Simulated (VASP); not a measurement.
# MgSe: single point with PBE

MgSe:

```
Mg Se
1.0
     2.69925    2.69925    0.00000
    -2.69925    2.69925    0.00000
     0.00000    0.00000    5.57478
Mg Se
2 2
Direct
  0.00000 0.00000 0.00000
  0.50000 0.50000 0.50000
  0.50000 0.50000 0.00000
  0.00000 0.00000 0.50000
```

The cell comes from a database or a generator and needn't be the stable form of this composition.

The cell isn't the ideal one: biaxial strain in the a-b plane, c and atoms relaxed: -2.0 %.

* Program: VASP 6.6.1
* Task: single point
* Functional: PBE
* Potentials or basis: VASP PAW PBE potentials, release 64 (Mg, Se)
* Cutoff: 520 eV
* k mesh: 8 × 8 × 6
* Occupations: gaussian, width 0.02 eV
* Spin: no spin polarisation

```json
{
  "Pressure": "1.8 GPa",
  "Band gap on the k mesh": "1.66 eV"
}
```

Stress tensor (GPa, compression positive):
```
 2.79  0.00  0.00
 0.00  2.79  0.00
 0.00  0.00 -0.11
```

Levels at points of the mesh, in eV from the valence-band top:
| k point | band 4 | band 5 | band 6 | band 7 | band 8 | band 9 | band 10 | band 11 | band 12 | band 13 |
| --- | --- | --- | --- | --- | --- | --- | --- | --- | --- | --- |
| (0.00, 0.00, 0.00) | -1.78 | -1.78 | -0.15 | -0.15 | 0.00 | 1.81 | 2.48 | 3.95 | 7.12 | 7.42 |
| (0.50, 0.00, 0.00) | -4.09 | -2.47 | -2.47 | -0.67 | -0.67 | 4.84 | 4.84 | 6.68 | 6.68 | 7.02 |
| (0.50, 0.50, 0.00) | -4.34 | -2.07 | -2.07 | -1.78 | -1.78 | 1.66 | 1.66 | 3.84 | 3.84 | 11.54 |
| (0.00, 0.00, 0.50) | -2.77 | -1.09 | -1.09 | -1.09 | -1.09 | 3.86 | 3.86 | 5.03 | 5.03 | 7.22 |
| (0.50, 0.00, 0.50) | -5.04 | -0.73 | -0.73 | -0.63 | -0.63 | 3.71 | 3.71 | 5.86 | 5.86 | 6.16 |
| (0.50, 0.50, 0.50) | -3.46 | -3.46 | -3.46 | -2.49 | -2.49 | 4.22 | 4.22 | 6.67 | 6.67 | 7.27 |

It took 33 s on 1 thread of Intel(R) Xeon(R) Platinum 8488C (Sapphire Rapids), with other jobs on the host, peak memory 0.21 GiB.

A k mesh can miss the band edges.
